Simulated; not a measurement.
## How much do the gradients of ZnH2SeO5 depend on the method?

Cell: a computed structure from the Materials Project (it need not be an observed phase), taken as it stands.

Space group C2/c (No. 15); a = 7.0686, b = 8.2173, c = 7.7599 Å, β = 115.59°.

| site | Wyckoff | site symmetry | x | y | z |
| --- | --- | --- | --- | --- | --- |
| Zn | 4d | -1 | 0.2500 | 0.7500 | 0.0000 |
| H | 8f | 1 | 0.0837 | 0.0516 | 0.2041 |
| Se | 4e | 2 | 0.5000 | 0.9127 | 0.7500 |
| O9 | 8f | 1 | 0.5135 | 0.7970 | 0.5791 |
| O13 | 8f | 1 | 0.7170 | 0.0298 | 0.8450 |
| O17 | 4e | 2 | 0.5000 | 0.3767 | 0.7500 |

One atom of each set is listed; the run and its k-mesh use a cell of 18 atoms with edges of 5.42, 5.42, 7.76 Å.

First run. The numbers come from a DFT calculation (PBE, plane waves and PAW, scalar-relativistic, 420 eV cutoff, Γ-centred 5×5×4 k-points, Fermi–Dirac smearing 0.02 eV).

```json
{"site": "Zn", "V_zz (10²¹ V/m²)": "3.20", "η": "0.66"}
{"site": "H", "V_zz (10²¹ V/m²)": "2.86", "η": "0.08"}
{"site": "Se", "V_zz (10²¹ V/m²)": "-1.63", "η": "0.74"}
{"site": "O9", "V_zz (10²¹ V/m²)": "18.22", "η": "0.20"}
{"site": "O13", "V_zz (10²¹ V/m²)": "17.63", "η": "0.33"}
{"site": "O17", "V_zz (10²¹ V/m²)": "9.40", "η": "0.90"}
```

Second run. The same atoms and settings, except that the functional is r2SCAN and the cutoff is 500 eV.

Problem. Given the first result, estimate the second.

Solution. 

| site | V_zz | η | change of V_zz |
| --- | --- | --- | --- |
| Zn | 3.29 | 0.67 | +0.09 |
| H | 2.76 | 0.09 | -0.10 |
| Se | -1.78 | 0.69 | -0.15 |
| O9 | 18.79 | 0.18 | +0.57 |
| O13 | 18.28 | 0.30 | +0.65 |
| O17 | 9.77 | 0.94 | +0.37 |

The largest change of V_zz is on O13, from 17.63 to 18.28. In per cent, |V_zz| changes by +3 on Zn, -3 on H, +9 on Se, +3 to +4 on O (all sites that start above 0.5).

The lattice is static: at room temperature water may turn and average the couplings of its hydrogen.
For the second run: At this cell the r2SCAN pressure is -7 GPa, so with r2SCAN the cell would shrink if it were relaxed. The entry's cell may itself be off. The largest force is 0.9 eV/Å, so the atoms aren't at the calculated equilibrium and relaxing them would move these values. With these PAW files V_zz is typically within 2 to 3 % of all-electron values, but misses above 10 % occur on Zn.

Cost: of two timed runs behind this (inputs of 18 atoms), the shorter needed 39 s of wall time and the longer 81 s, on one thread of Arm Neoverse V2. Launch command: `dft run input.yaml --threads 1 --pin off --max-ram 2560MiB --backend cpu --events-out ev --progress --plain --runs-dir out`. The hosts were shared, so the times are rough. The program was a development build.
